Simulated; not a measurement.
## ³³S NMR of the central transition in H4SO5

Cell: a computed structure from the Materials Project (it need not be an observed phase), taken as it stands.

```
H S O
1.0
     7.22968    0.00000    0.00000
     0.00000    7.04961    0.00000
    -2.38570    0.00000    7.90777
H S O
16 4 20
Direct
  0.22451 0.86241 0.28127
  0.22451 0.13759 0.78127
  0.60531 0.06652 0.61030
  0.42032 0.56944 0.91820
  0.42032 0.43056 0.41820
  0.60531 0.93348 0.11030
  0.93021 0.55673 0.92212
  0.93021 0.44327 0.42212
  0.08761 0.94279 0.09193
  0.26056 0.08294 0.21190
  0.74949 0.58240 0.30618
  0.79040 0.36854 0.23251
  0.79040 0.63146 0.73251
  0.74949 0.41760 0.80618
  0.08761 0.05721 0.59193
  0.26056 0.91706 0.71190
  0.75551 0.90454 0.46530
  0.26101 0.40687 0.05019
  0.26101 0.59313 0.55019
  0.75551 0.09546 0.96530
  0.83671 0.23533 0.09682
  0.18207 0.72690 0.41287
  0.18207 0.27310 0.91287
  0.83671 0.76467 0.59682
  0.67685 0.81487 0.29718
  0.32901 0.31350 0.21688
  0.32901 0.68650 0.71688
  0.67685 0.18513 0.79718
  0.57035 0.99867 0.49757
  0.45355 0.49565 0.02659
  0.45355 0.50435 0.52659
  0.57035 0.00133 0.99757
  0.89287 0.05796 0.46352
  0.12771 0.56548 0.04702
  0.12771 0.43452 0.54702
  0.89287 0.94204 0.96352
  0.22275 0.94739 0.18072
  0.79242 0.44781 0.33611
  0.79242 0.55219 0.83611
  0.22275 0.05261 0.68072
```

Atoms are numbered from 1 in the order listed; like atoms form one site, named after its first atom.

All values are calculated (DFT, r2SCAN, plane waves and PAW, scalar-relativistic, 500 eV cutoff, Γ-centred 3×3×3 k-points, Fermi–Dirac smearing 0.02 eV), not measured.

³³S has I = 3/2 and Q = -69.40 mb (Pyykkö 2018); at 14.1 T its Larmor frequency is ν₀ = 46.1 MHz. Only the quadrupole interaction is simulated: positions count from each site's isotropic chemical shift, and shift anisotropy, dipolar and J coupling are left out.

**Question.** What does the ³³S spectrum (static powder) show for each site?

**Answer.** 

| site | first shell | C_Q (MHz) | η | P_Q (MHz) | δ_QIS (ppm) | breadth (kHz) |
| --- | --- | --- | --- | --- | --- | --- |
| S17 | 4 O at 1.46–1.58 Å | -7.28 | 0.12 | 7.30 | -626 | 166 |
| S18 | 4 O at 1.46–1.59 Å | -7.72 | 0.08 | 7.73 | -702 | 180 |

δ_QIS = −(ν_Q²/30ν₀²)[I(I+1) − 3/4](1 + η²/3) × 10⁶ ppm with ν_Q = 3|C_Q|/[2I(2I−1)]; it falls as 1/B₀² in ppm, and the breadth as 1/B₀ in kHz.

The largest force is 0.6 eV/Å, so the atoms aren't at the calculated equilibrium and relaxing them would move these values.

The run behind this (40 atoms in its input) took 2.7 min of wall time on one thread of Arm Neoverse V2. Launch command: `dft run input.yaml --threads 1 --pin off --max-ram 2560MiB --backend cpu --events-out ev --progress --plain --runs-dir out`. The host was shared, so the time is rough. The program was a development build.
